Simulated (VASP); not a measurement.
# BaTe (Fm-3m) in VASP: a series of runs, part 2 of 2

VASP 6.6.1. The steps go on from the part before.

## 9. Equation of state, PBEsol, 37.27 Å³/atom (volume scaled by 0.94)

Contents of INCAR:

```
ALGO = Normal
EDIFF = 1E-7
ENCUT = 520
GGA = PS
ISIF = 2
ISMEAR = -1
LASPH = T
LCHARG = F
LREAL = F
LWAVE = F
NBANDS = 15
NELM = 80
PREC = Accurate
SIGMA = 0.05
```

Contents of KPOINTS:

```
k-points
0
Gamma
  7 7 7
```

Contents of POSCAR:

```
BaTe
1.0
    0.0000000000      3.3403886307      3.3403886307
    3.3403886307      0.0000000000      3.3403886307
    3.3403886307      3.3403886307      0.0000000000
Ba Te
1 1
Direct
    0.0000000000      0.0000000000      0.0000000000
    0.5000000000      0.5000000000      0.5000000000
```

Potentials or basis: VASP PAW PBE potentials, release 64 (Ba_sv, Te).

The run is started by

```
> cat potpaw_PBE.64/Ba_sv/POTCAR potpaw_PBE.64/Te/POTCAR > POTCAR
> mpirun -np 1 vasp_std > vasp.out
```

Wall time 16 s (1 thread of Intel Xeon Platinum 8488C (Sapphire Rapids), shared host); peak memory 0.21 GiB.

It converged, with:

* Free energy: -9.0426 eV
* Pressure: 5.3 GPa
* Band gap on the k mesh: 1.11 eV, indirect (least direct gap 1.49 eV)

Caveat: the PAW data sets were made with another functional, which shifts forces and pressure a little; spin-orbit coupling is left out, which moves the levels of the heavy elements; an odd mesh through Γ misses points on the zone boundary, where band edges often lie.

## 10. Equation of state, PBEsol, 38.07 Å³/atom (volume scaled by 0.96)

INCAR is that of step 9.

KPOINTS is that of step 9.

Contents of POSCAR:

```
BaTe
1.0
    0.0000000000      3.3639132694      3.3639132694
    3.3639132694      0.0000000000      3.3639132694
    3.3639132694      3.3639132694      0.0000000000
Ba Te
1 1
Direct
    0.0000000000      0.0000000000      0.0000000000
    0.5000000000      0.5000000000      0.5000000000
```

The run is started by

```
> cat potpaw_PBE.64/Ba_sv/POTCAR potpaw_PBE.64/Te/POTCAR > POTCAR
> mpirun -np 1 vasp_std > vasp.out
```

Wall time 17 s (1 thread of Intel Xeon Platinum 8488C (Sapphire Rapids), shared host); peak memory 0.21 GiB.

It converged, with:

```yaml
Free_energy: -9.0898 eV
Pressure: 4.2 GPa
Band_gap_on_the_k_mesh: 1.18 eV, indirect (least direct gap 1.56 eV)
```

Caveat: the PAW data sets were made with another functional, which shifts forces and pressure a little; spin-orbit coupling is left out, which moves the levels of the heavy elements; an odd mesh through Γ misses points on the zone boundary, where band edges often lie.

## 11. Equation of state, PBEsol, 38.86 Å³/atom (volume scaled by 0.98)

INCAR is that of step 10.

KPOINTS is that of step 10.

Contents of POSCAR:

```
BaTe
1.0
    0.0000000000      3.3871134044      3.3871134044
    3.3871134044      0.0000000000      3.3871134044
    3.3871134044      3.3871134044      0.0000000000
Ba Te
1 1
Direct
    0.0000000000      0.0000000000      0.0000000000
    0.5000000000      0.5000000000      0.5000000000
```

The run is started by

```
> cat potpaw_PBE.64/Ba_sv/POTCAR potpaw_PBE.64/Te/POTCAR > POTCAR
> mpirun -np 1 vasp_std > vasp.out
```

Run time: 17 s. Hardware: 1 thread of Intel Xeon Platinum 8488C (Sapphire Rapids), shared host; peak memory 0.21 GiB.

The run converged. Its results:

```
Free energy            : -9.1269 eV
Pressure               : 3.3 GPa
Band gap on the k mesh : 1.23 eV, indirect (least direct gap 1.62 eV)
```

Caveat: the PAW data sets were made with another functional, which shifts forces and pressure a little; spin-orbit coupling is left out, which moves the levels of the heavy elements; an odd mesh through Γ misses points on the zone boundary, where band edges often lie.

## 12. Equation of state, PBEsol, 40.44 Å³/atom (volume scaled by 1.02)

INCAR is that of step 11.

KPOINTS is that of step 11.

Contents of POSCAR:

```
BaTe
1.0
    0.0000000000      3.4325834396      3.4325834396
    3.4325834396      0.0000000000      3.4325834396
    3.4325834396      3.4325834396      0.0000000000
Ba Te
1 1
Direct
    0.0000000000      0.0000000000      0.0000000000
    0.5000000000      0.5000000000      0.5000000000
```

Potentials or basis: VASP PAW PBE potentials, release 64 (Ba_sv, Te).

The run is started by

```
> cat potpaw_PBE.64/Ba_sv/POTCAR potpaw_PBE.64/Te/POTCAR > POTCAR
> mpirun -np 1 vasp_std > vasp.out
```

It took 17 s on 1 thread of Intel Xeon Platinum 8488C (Sapphire Rapids), shared host; peak memory 0.21 GiB.

Results (log left out):

```
Free energy            : -9.1742 eV
Pressure               : 1.6 GPa
Band gap on the k mesh : 1.34 eV, indirect (least direct gap 1.73 eV)
```

Caveat: the PAW data sets were made with another functional, which shifts forces and pressure a little; spin-orbit coupling is left out, which moves the levels of the heavy elements; an odd mesh through Γ misses points on the zone boundary, where band edges often lie.

## 13. Equation of state, PBEsol, 41.24 Å³/atom (volume scaled by 1.04)

INCAR is that of step 12.

KPOINTS is that of step 12.

Contents of POSCAR:

```
BaTe
1.0
    0.0000000000      3.4548735670      3.4548735670
    3.4548735670      0.0000000000      3.4548735670
    3.4548735670      3.4548735670      0.0000000000
Ba Te
1 1
Direct
    0.0000000000      0.0000000000      0.0000000000
    0.5000000000      0.5000000000      0.5000000000
```

The run is started by

```
> cat potpaw_PBE.64/Ba_sv/POTCAR potpaw_PBE.64/Te/POTCAR > POTCAR
> mpirun -np 1 vasp_std > vasp.out
```

Wall time 18 s (1 thread of Intel Xeon Platinum 8488C (Sapphire Rapids), shared host); peak memory 0.21 GiB.

Results (log left out):

```
Free energy            : -9.1862 eV
Pressure               : 0.9 GPa
Band gap on the k mesh : 1.39 eV, indirect (least direct gap 1.78 eV)
```

Caveat: the PAW data sets were made with another functional, which shifts forces and pressure a little; spin-orbit coupling is left out, which moves the levels of the heavy elements; an odd mesh through Γ misses points on the zone boundary, where band edges often lie.

## 14. Equation of state, PBEsol, 42.03 Å³/atom (volume scaled by 1.06)

INCAR is that of step 13.

KPOINTS is that of step 13.

Contents of POSCAR:

```
BaTe
1.0
    0.0000000000      3.4768797245      3.4768797245
    3.4768797245      0.0000000000      3.4768797245
    3.4768797245      3.4768797245      0.0000000000
Ba Te
1 1
Direct
    0.0000000000      0.0000000000      0.0000000000
    0.5000000000      0.5000000000      0.5000000000
```

The run is started by

```
> cat potpaw_PBE.64/Ba_sv/POTCAR potpaw_PBE.64/Te/POTCAR > POTCAR
> mpirun -np 1 vasp_std > vasp.out
```

It took 26 s on 1 thread of Intel Xeon Platinum 8488C (Sapphire Rapids), shared host; peak memory 0.24 GiB.

It converged, with:

- Free energy: -9.1915 eV
- Pressure: 0.2 GPa
- Band gap on the k mesh: 1.43 eV, indirect (least direct gap 1.82 eV)

Caveat: the PAW data sets were made with another functional, which shifts forces and pressure a little; spin-orbit coupling is left out, which moves the levels of the heavy elements; an odd mesh through Γ misses points on the zone boundary, where band edges often lie.

## 15. Equation of state, PBEsol

Potentials or basis: VASP PAW PBE potentials, release 64 (Ba_sv, Te).

No new run: the results of the series are fitted here.

What came out:

```yaml
Equilibrium_volume: "42.31 Å³/atom (rough: see the caveat)"
Bulk_modulus: 32 GPa (rough)
```

Energy against volume, from the lowest point:
```csv
volume (Å³/atom),energy (meV/atom)
37.273,74.44
38.066,50.83
38.859,32.31
39.652,18.40
40.445,8.64
41.238,2.63
42.031,0.00
```

Caveat: the minimum lies near or beyond the end of the volumes run; the PAW data sets were made with another functional, which shifts forces and pressure a little.
